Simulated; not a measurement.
Write a Python script for the DFT code, driven from Python that makes a breakdown of dispersion, smearing and cutoff terms of Mg2Ge, space group Fd-3m. Settings (first run): PBEsol, PAW, cutoff 380 eV, 5×5×5 k-points, Fermi-Dirac smearing of 0.05 eV, D3BJATM dispersion.

```cif
data_structure
_symmetry_space_group_name_H-M 'P 1'
_symmetry_Int_Tables_number 1
_cell_length_a 5.6951
_cell_length_b 5.6951
_cell_length_c 5.6951
_cell_angle_alpha 60.000
_cell_angle_beta 60.000
_cell_angle_gamma 60.000
_cell_volume 130.61
loop_
_atom_site_label
_atom_site_type_symbol
_atom_site_fract_x
_atom_site_fract_y
_atom_site_fract_z
_atom_site_occupancy
Mg1 Mg 0.62500 0.62500 0.62500 1
Mg2 Mg 0.12500 0.62500 0.62500 1
Mg3 Mg 0.62500 0.12500 0.62500 1
Mg4 Mg 0.62500 0.62500 0.12500 1
Ge1 Ge 0.00000 0.00000 0.00000 1
Ge2 Ge 0.25000 0.25000 0.25000 1
```

The script, `run_terms.py`:
```python
# -*- coding: utf-8 -*-
"""Taking single terms out of the free energy of Mg2Ge."""

import warnings

import dft as az
from ase import Atoms

K_SPACING = 0.29
SMEARING = "fermi_dirac"
SMEARING_WIDTH = 0.05

warnings.simplefilter("ignore", az.DeckWarning)

atoms = Atoms(
    ["Mg", "Mg", "Mg", "Mg", "Ge", "Ge"],
    scaled_positions=[
        (0.625, 0.625, 0.625),
        (0.125, 0.625, 0.625),
        (0.625, 0.125, 0.625),
        (0.625, 0.625, 0.125),
        (0.0, 0.0, 0.0),
        (0.25, 0.25, 0.25),
    ],
    cell=[
        (0.0, 4.027032, 4.027032),
        (4.027032, 0.0, 4.027032),
        (4.027032, 4.027032, 0.0),
    ],
    pbc=True,
)
xtal = az.Crystal.from_ase(atoms)

setup = xtal.calculation()
setup = setup.kpoints(spacing=K_SPACING)
setup = setup.occupations(SMEARING, width=SMEARING_WIDTH)
with_term = setup.functional("pbesol", dispersion="d3bjatm").basis(380).cutoff_correction(630).run().report
without = setup.functional("pbesol").basis(380).run().report
finer = setup.functional("pbesol").basis(630).run().report
removed = az.free_energy_without(with_term, az.EnergyTerm.DISPERSION)
print(f"dispersion term            {with_term['components']['e_disp']:.5f} eV")
print(f"F less dispersion          {removed:.5f} eV, run without it {without['free_energy_ev']:.5f} eV")
print(f"F less smearing term       {az.free_energy_without(without, az.EnergyTerm.SMEARING):.5f} eV")
print(f"estimated gain to 630 eV   {with_term['cutoff_correction']['energy_ev']:.5f} eV, found {finer['free_energy_ev'] - without['free_energy_ev']:.5f} eV")
```

```console
$ python run_terms.py
RunWarning: dispersion: an atom stands within reach of a switch of its C6 between two reference coordination numbers of its element: through that C6 alone, e_disp changes by 0.025 eV or more while [...]
dispersion term            -1.61479 eV
F less dispersion          -16153.87335 eV, run without it -16153.87335 eV
F less smearing term       -16153.82751 eV
estimated gain to 630 eV   -0.00617 eV, found -0.00607 eV
```
(Warnings from the package without file and line, shortened.)

Total energies depend on the potentials; only differences at equal settings carry meaning. A total without «per atom» is that of the cell as typed. The cutoff lies under the one recommended for these potentials in some of the runs. Dispersion corrections can be off by several per cent in the lattices of metals, and by several GPa in the pressure at a fixed cell. The mesh is modest for a metal, so energies can be off by several to tens of meV an atom and pressures by half a GPa or more; differences at equal mesh fare better. The structure comes from a database of computed cells and needn't be a stable or known phase. The script silences the warnings on its input, which a real study should read. It ran for 6.3 s on 1 thread of Intel(R) Xeon(R) Platinum 8488C (Sapphire Rapids), with other jobs on the host, peak memory 0.53 GiB.

(A comment or docstring line of the script was reworded after the run, the code is as it ran; lines on the test bed's own set-up are left out of the output.)
